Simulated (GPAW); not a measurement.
Crystal: ZnSe (Stilleite).

```
CELL_PARAMETERS angstrom
0.00000 2.83380 2.83380
2.83380 0.00000 2.83380
2.83380 2.83380 0.00000
ATOMIC_POSITIONS crystal
Se 0.75000 0.75000 0.75000
Zn 0.00000 0.00000 0.00000
```

| Property | Result |
| --- | --- |
| Program | GPAW 26.7.0 |
| Task | relaxation of cell and atoms |
| Functional | PBEsol |
| Dispersion | D3(BJ)+ATM |
| Potentials or basis | PAW data sets generated in the run's folder for this functional |
| Cutoff | 600 eV |
| Basis | pw |
| k mesh | 8 × 8 × 8 |
| Occupations | fermi-dirac, width 0.05 eV |
| Spin | no spin polarisation |

At the start: pressure -2.8 GPa; volume 22.76 Å³/atom.

Problem. Where does the relaxation end?

Solution. Over 4 steps the energy falls by 9.0 meV/atom and the volume is 21.77 Å³/atom (-4.4 %); space group F-43m (No. 216, to 0.05 Å).

Step by step:
```csv
step,energy change (eV),largest force (eV/Å),pressure (GPa),volume (Å³)
1,0.0000,0.0000,-2.84,45.51
2,-0.0063,0.0000,-2.33,45.12
3,-0.0180,0.0000,0.15,43.44
4,-0.0181,0.0000,-0.01,43.53
```

Final structure:
```yaml
crystal:
  lattice:
    - [0.00000, 2.79207, 2.79207]
    - [2.79207, 0.00000, 2.79207]
    - [2.79207, 2.79207, 0.00000]
  atoms:
    - { symbol: Se, position: [0.75000, 0.75000, 0.75000] }
    - { symbol: Zn, position: [0.00000, 0.00000, 0.00000] }
```

Caveat: the real-space grid changes only in steps as the cell moves.

Cost: the GPAW run behind this (2 atoms in its input) took 67 s of wall time on one thread of Arm Neoverse V1. The host was shared, so the time is rough.
